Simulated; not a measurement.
## NaHO: relaxation

The command:

```bash
dft run input.yaml --threads 2 --pin off --max-ram 2560MiB --backend cpu --events-out ev --progress --plain --runs-dir out
```

The input file (plane waves):

```yaml
crystal:
  lattice:
    - [3.364721, 0.0, 0.0]
    - [0.0, 3.46531, 0.0]
    - [1.28301, 0.0, 5.750654]
  atoms:
    - { symbol: O, position: [0.164, 0.25, 0.236] }
    - { symbol: O, position: [0.836, 0.75, 0.764] }
    - { symbol: H, position: [0.073, 0.25, 0.389] }
    - { symbol: H, position: [0.927, 0.75, 0.611] }
    - { symbol: Na, position: [0.32, 0.25, 0.821] }
    - { symbol: Na, position: [0.68, 0.75, 0.179] }
  symmetry: { tolerance: 0.0003 }
kpoints:
  mp_grid: { grid: [6, 6, 4], shift: [0, 0, 0] }
magnetization:
  spin_polarized: false
scf:
  occupations: { method: fermi_dirac, width: 0.0375 }
  lower_state_search: "off"
hamiltonian:
  pseudopotentials: { kind: paw }
  xc: pbe
basis:
  ecutwfc: 420
  fft_grid_basis: typed
relax:
  max_steps: 40
  cell: { p_target: 0.0 }
  f_tol: 0.03
output:
  forces: true
  stress: true
  eigenvalues: true
  bader: true
  populations: true
  elf: true
  write_potential: true
  volumetric_format: npy
  dos:
    e_range: [-12, 8]
    de: 0.05
    projected: { site_lists: { H: [H], Na: [Na], O: [O] } }
  write_density: true
checkpoint:
  read: saved_state
```

Origin of the cell: a database entry, scaled a little.

The saved state is a converged single point of the same cell.

Steps («new basis» is an SCF on plane waves selected anew at the same cell):

```csv
step,ΔF (meV/atom),max force component (eV/Å),P (GPa),volume (Å³),SCF iterations,step was
1,0.0,5.372,7.49,67.05,5,accepted
2,-66.1,0.972,1.30,68.01,6,accepted
3,-68.8,0.193,0.19,68.53,6,accepted
4,-69.2,0.016,-0.06,68.26,5,accepted
5,-69.4,0.041,-0.05,68.03,5,accepted
6,-69.5,0.024,-0.03,67.84,5,accepted
7,-69.5,0.008,0.00,67.85,6,accepted
8,-69.5,0.028,-0.05,67.92,8,accepted
9,-69.5,0.013,0.00,67.97,6,accepted
10,-70.3,0.014,0.09,67.97,7,new basis
11,-70.4,0.003,0.01,68.14,5,accepted
12,-70.3,0.056,-0.09,68.24,6,rejected
13,-70.3,0.027,-0.03,68.19,8,accepted
14,-70.3,0.035,0.11,68.17,8,rejected
15,-70.4,0.002,0.01,68.19,7,accepted
16,-70.5,0.001,0.01,68.19,6,new basis
17,-70.5,0.003,-0.01,68.22,6,accepted
18,-70.5,0.003,-0.01,68.22,6,new basis
```

Step 1, with forces in eV/Å:

```xyz
6
Lattice="3.365 0.000 0.000 0.000 3.465 0.000 1.283 0.000 5.751" Properties=species:S:1:pos:R:3:forces:R:3 pbc="T T T" step=1
O     0.855    0.866    1.357    0.676    0.000   -5.372
O     3.793    2.599    4.394   -0.676    0.000    5.372
H     0.745    0.866    2.237   -0.671    0.000    5.293
H     3.903    2.599    3.514    0.671    0.000   -5.293
Na    2.130    0.866    4.721    0.014    0.000    0.102
Na    2.518    2.599    1.029   -0.014    0.000   -0.102
```

Step 2, with forces in eV/Å:

```xyz
6
Lattice="3.426 0.000 0.027 0.000 3.412 0.000 1.353 0.000 5.829" Properties=species:S:1:pos:R:3:forces:R:3 pbc="T T T" step=2
O     0.865    0.853    1.353    0.117    0.000   -0.972
O     3.913    2.559    4.503   -0.117    0.000    0.972
H     0.740    0.853    2.297   -0.113    0.000    0.916
H     4.039    2.559    3.559    0.113    0.000   -0.916
Na    2.219    0.853    4.820    0.005    0.000    0.022
Na    2.559    2.559    1.036   -0.005    0.000   -0.022
```

Step 3, with forces in eV/Å:

```xyz
6
Lattice="3.418 0.000 0.044 0.000 3.429 0.000 1.378 0.000 5.866" Properties=species:S:1:pos:R:3:forces:R:3 pbc="T T T" step=3
O     0.863    0.857    1.345    0.014    0.000   -0.191
O     3.933    2.571    4.565   -0.014    0.000    0.191
H     0.739    0.857    2.303   -0.017    0.000    0.193
H     4.057    2.571    3.606    0.017    0.000   -0.193
Na    2.243    0.857    4.861    0.002    0.000    0.029
Na    2.553    2.571    1.049   -0.002    0.000   -0.029
```

Step 4, with forces in eV/Å:

```xyz
6
Lattice="3.420 0.000 0.057 0.000 3.425 0.000 1.401 0.000 5.850" Properties=species:S:1:pos:R:3:forces:R:3 pbc="T T T" step=4
O     0.861    0.856    1.349   -0.016    0.000   -0.009
O     3.960    2.569    4.558    0.016    0.000    0.009
H     0.742    0.856    2.312    0.006    0.000   -0.008
H     4.079    2.569    3.594   -0.006    0.000    0.008
Na    2.268    0.856    4.856    0.000    0.000   -0.002
Na    2.553    2.569    1.051    0.000    0.000    0.002
```

Step 5, with forces in eV/Å:

```xyz
6
Lattice="3.423 0.000 0.066 0.000 3.425 0.000 1.417 0.000 5.829" Properties=species:S:1:pos:R:3:forces:R:3 pbc="T T T" step=5
O     0.857    0.856    1.346   -0.018    0.000    0.041
O     3.983    2.569    4.548    0.018    0.000   -0.041
H     0.742    0.856    2.311    0.010    0.000   -0.037
H     4.099    2.569    3.584   -0.010    0.000    0.037
Na    2.288    0.856    4.838   -0.001    0.000    0.004
Na    2.553    2.569    1.057    0.001    0.000   -0.004
```

Step 6, with forces in eV/Å:

```xyz
6
Lattice="3.425 0.000 0.073 0.000 3.428 0.000 1.431 0.000 5.809" Properties=species:S:1:pos:R:3:forces:R:3 pbc="T T T" step=6
O     0.851    0.857    1.348   -0.013    0.000    0.024
O     4.005    2.571    4.535    0.013    0.000   -0.024
H     0.741    0.857    2.312    0.009    0.000   -0.024
H     4.116    2.571    3.571   -0.009    0.000    0.024
Na    2.306    0.857    4.822   -0.001    0.000   -0.002
Na    2.551    2.571    1.061    0.001    0.000    0.002
```

Step 8, with forces in eV/Å:

```xyz
6
Lattice="3.426 0.000 0.077 0.000 3.425 0.000 1.438 0.000 5.820" Properties=species:S:1:pos:R:3:forces:R:3 pbc="T T T" step=8
O     0.831    0.856    1.348   -0.003    0.000    0.028
O     4.034    2.569    4.549    0.003    0.000   -0.028
H     0.767    0.856    2.317    0.003    0.000   -0.028
H     4.097    2.569    3.580   -0.003    0.000    0.028
Na    2.321    0.856    4.834    0.000    0.000    0.000
Na    2.543    2.569    1.063    0.000    0.000    0.000
```

Step 13, with forces in eV/Å:

```xyz
6
Lattice="3.434 0.000 0.106 0.000 3.424 0.000 1.491 0.000 5.846" Properties=species:S:1:pos:R:3:forces:R:3 pbc="T T T" step=13
O     0.821    0.856    1.359   -0.001    0.000   -0.027
O     4.103    2.568    4.594    0.001    0.000    0.027
H     0.776    0.856    2.328   -0.001    0.000    0.007
H     4.148    2.568    3.625    0.001    0.000   -0.007
Na    2.380    0.856    4.870    0.001    0.000   -0.012
Na    2.544    2.568    1.083   -0.001    0.000    0.012
```

Step 18, with forces in eV/Å:

```xyz
6
Lattice="3.434 0.000 0.117 0.000 3.423 0.000 1.510 0.000 5.856" Properties=species:S:1:pos:R:3:forces:R:3 pbc="T T T" step=18
O     0.813    0.856    1.358    0.000    0.000    0.003
O     4.131    2.567    4.616    0.000    0.000   -0.003
H     0.778    0.856    2.327    0.000    0.000   -0.003
H     4.167    2.567    3.646    0.000    0.000    0.003
Na    2.403    0.856    4.880    0.000    0.000    0.000
Na    2.541    2.567    1.093    0.000    0.000    0.000
```

* Free energy lowered by: 70.5 meV/atom
* Volume change: 1.75 %
* Final pressure: -0.01 GPa
* Relaxation steps listed: 18
* Formation energy (elements under the same functional, gases as molecules, uncorrected): -1.318 eV/atom
* Gap on the mesh: 2.83 eV

Caveats: the relaxation held the start's symmetry, so the end may be a saddle point.

The run took 63 s on 2 threads of Arm Neoverse V2 (shared host), peak memory 0.38 GiB, from a saved density.
